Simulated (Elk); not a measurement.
Crystal: CdTe.

```
Te Cd
1.0
     0.00000    3.20500    3.20500
     3.20500    0.00000    3.20500
     3.20500    3.20500    0.00000
Te Cd
1 1
Direct
  0.75000 0.75000 0.75000
  0.00000 0.00000 0.00000
```

Base run:

- Program: Elk 11.2.3 (patched build)
- Functional: TB-mBJ
- Potentials or basis: APW+lo
- rgkmax: 8
- k mesh: 7 × 7 × 7
- Occupations: fermi-dirac, width 0.05 eV
- Spin: no spin polarisation

Its results: band gap on the k mesh 1.99 eV, direct.

Task: The run is repeated on the same cell with these changes: spin from no spin polarisation to spin-orbit coupling, no magnetisation; tasks from [0, 21, 33, 43, 53] to [0, 21]. What comes out?

Result: Band gap on the k mesh 1.73 eV, direct.

Caveats: this is a model potential without an energy functional, so only levels have meaning; spin-orbit coupling is left out, which moves the levels of the heavy elements (some runs); spin-orbit coupling enters by a second variation, which tends to give splittings of heavy p shells too low and no reliable volumes (some runs).

Not every run made on this cell is shown here.

Wall time of the runs with 2 atoms in the input: TB-mBJ band structure, 3.5 min; TB-mBJ band structure with spin-orbit coupling, 15 min. They ran on 4 threads of Arm Neoverse V1. Launch command: `OMP_NUM_THREADS=4 elk`. The times give a sense of scale, and aren't a controlled comparison. The hosts were shared with other jobs.
